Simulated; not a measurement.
ZnAg:

```xyz
2
Lattice="3.1560 0.0000 0.0000 0.0000 3.1560 0.0000 0.0000 0.0000 3.1560" Properties=species:S:1:pos:R:3 pbc="T T T"
Ag    0.0000    0.0000    0.0000
Zn    1.5780    1.5780    1.5780
```

* Program: an electronic-structure code
* Task: single point
* Functional: PBEsol
* Potentials or basis: built-in PAW
* Cutoff: 420 eV (not typed: the program's choice for these potentials)
* k mesh: 8 × 8 × 8
* Occupations: fermi-dirac, width 0.05 eV
* Spin: no spin polarisation

On this cell: pressure -3.6 GPa; largest force zero by symmetry; band gap on the k mesh none (metal or under the smearing width).

The same run follows on a disturbed copy (atoms moved at random, drawn with an rms of 0.05 Å):

```
CELL_PARAMETERS angstrom
3.15600 0.00000 0.00000
0.00000 3.15600 0.00000
0.00000 0.00000 3.15600
ATOMIC_POSITIONS crystal
Ag 0.99086 0.00157 0.01541
Zn 0.51026 0.50620 0.49614
```

**Question.** What changes?

**Answer.** The energy (extrapolated to zero smearing) moves by +6.3 meV/atom; pressure -3.3 GPa; largest force 0.291 eV/Å; band gap on the k mesh none (metal or under the smearing width).

Forces on the atoms (eV/Å):
```
Ag   0.204  0.050 -0.202
Zn  -0.204 -0.050  0.202
```

Stress tensor (GPa, compression positive):
```
-3.35  0.07 -0.28
 0.07 -3.23 -0.07
-0.28 -0.07 -3.35
```

Caveats: the PAW data sets come from PBE, with cores solved anew for the run's functional, which leaves a small shift of forces and pressure.

Timing: of two timed runs behind this (PBEsol single point; inputs of 2 atoms), the shorter needed 1.1 s of wall time and the longer 6.5 s, on 2 threads of Arm Neoverse V2. Launch command: `dft run input.yaml --threads 2 --pin off --max-ram 5632MiB --backend cpu --events-out ev --progress --plain --runs-dir out`. The hosts were shared with other jobs. The program was a development build.
